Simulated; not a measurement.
## SnSb2Te4 at several levels of theory

One geometry, relaxed with PBE, and single points on it; plane waves with PAW potentials, scalar-relativistic unless the row names spin-orbit coupling. No spin polarisation. Meshes are on the primitive cell of 7 atoms. Gaps are the least over mesh and band path; pressure is positive in compression. Smearing is Gaussian, 0.02 eV.

```cif
data_structure
_symmetry_space_group_name_H-M 'P 1'
_symmetry_Int_Tables_number 1
_cell_length_a 14.4120
_cell_length_b 14.4120
_cell_length_c 14.4120
_cell_angle_alpha 17.519
_cell_angle_beta 17.519
_cell_angle_gamma 17.519
_cell_volume 236.73
loop_
_atom_site_label
_atom_site_type_symbol
_atom_site_fract_x
_atom_site_fract_y
_atom_site_fract_z
_atom_site_occupancy
Sn1 Sn 0.00000 0.00000 0.00000 1
Sb1 Sb 0.42491 0.42491 0.42491 1
Sb2 Sb 0.57509 0.57509 0.57509 1
Te1 Te 0.13064 0.13064 0.13064 1
Te2 Te 0.86936 0.86936 0.86936 1
Te3 Te 0.28838 0.28838 0.28838 1
Te4 Te 0.71162 0.71162 0.71162 1
```

```tsv
level	cutoff (eV)	k mesh	gap (eV)	pressure (GPa)	rough cost with bands (core-min)
PBE	420	12×12×12	0.29	0.0	11
```

Q: What does LDA give on the same cell?

A:
```
level cutoff (eV) k mesh gap (eV) pressure (GPa) rough cost with bands (core-min)
  LDA          420  12×12×12      0.23            -3.3                                12
```

Spin-orbit coupling is left out except in a row that names it, which matters for the bands of heavy elements. Each cell of SnSb2Te4 holds layers, and where no dispersion correction was added their binding is poorly described.

Hardware for the timed runs behind this: 2 threads of Arm Neoverse V2. The hosts were shared, and the program was a development build.
